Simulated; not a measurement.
Mg3Sb2:

```
Sb Mg
1.0
     4.58200    0.00000    0.00000
    -2.29100    3.96813    0.00000
     0.00000    0.00000    7.24400
Sb Mg
2 3
Direct
  0.66667 0.33333 0.76500
  0.33333 0.66667 0.23500
  0.00000 0.00000 0.00000
  0.66667 0.33333 0.37000
  0.33333 0.66667 0.63000
```

Base run:

- Program: an electronic-structure code
- Functional: PBE
- Potentials or basis: all-electron LAPW, scalar-relativistic
- Cutoff: 198 eV
- Density cutoff: 791 eV
- Basis error allowed: 0.001 eV/atom
- k mesh: 7 × 7 × 4
- Occupations: fermi-dirac, width 0.05 eV
- Spin: no spin polarisation

Its results: band gap on the k mesh 0.36 eV, indirect (least direct gap 1.17 eV); pressure 0.9 GPa; largest force 0.479 eV/Å.

Question: The run is repeated on the same cell with these changes: functional from PBE to PBEsol. What comes out?

Answer: Band gap on the k mesh 0.36 eV, indirect (least direct gap 1.11 eV); pressure -0.5 GPa; largest force 0.450 eV/Å.

PBEsol binds more tightly than PBE, so the same cell stands under less pressure.

Caveats: spin-orbit coupling is left out, which moves the levels of the heavy elements; an odd mesh through Γ misses points on the zone boundary, where band edges often lie.

Not every run made on this cell is shown here.

Wall time of the runs with 5 atoms in the input: PBE single point, 8.2 s on 4 threads of Intel Xeon Platinum 8259CL (Skylake/Cascade Lake); PBEsol single point, 8.5 s on 4 threads of Arm Neoverse V1. This isn't a like-for-like benchmark. The hosts were shared, and the program was a development build.
